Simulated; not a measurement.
NbRh, 2 atoms in the cell. The structure is tetragonal, space group P4/mmm (No. 123). Conventional cell: a = 2.842 Å, b = 2.842 Å, c = 3.809 Å, α = 90.00°, β = 90.00°, γ = 90.00°. Rh (site symmetry 4/mmm) has 8 Nb at 2.77 Å and 4 Rh at 2.84 Å as nearest neighbours. Nb (site symmetry 4/mmm) is surrounded by 8 Rh at 2.77 Å and 4 Nb at 2.84 Å. 

```yaml
Program: an electronic-structure code
Task: density of states
Functional: r2SCAN
Potentials_or_basis: all-electron LAPW, scalar-relativistic
Cutoff: 247 eV (chosen from the basis error)
Basis_error_allowed: 0.001 eV/atom
k_mesh: 9 × 9 × 7
Occupations: fermi-dirac, width 0.05 eV
Spin: no spin polarisation
```

Potentials or basis: all-electron LAPW, scalar-relativistic.

Run with:

```bash
$ dft run input.yaml --threads 1 --pin off --max-ram 3072MiB --backend cpu --events-out ev --progress --plain --runs-dir out
```

Hardware: 1 thread of Arm Neoverse N1 (shared host).

Estimate the wall time of this run.

Wall time 45 s on 1 thread of Arm Neoverse N1 (shared host), peak memory 0.47 GiB. Counts: scf iterations 12, plane waves 269, k points 60, bands 34.
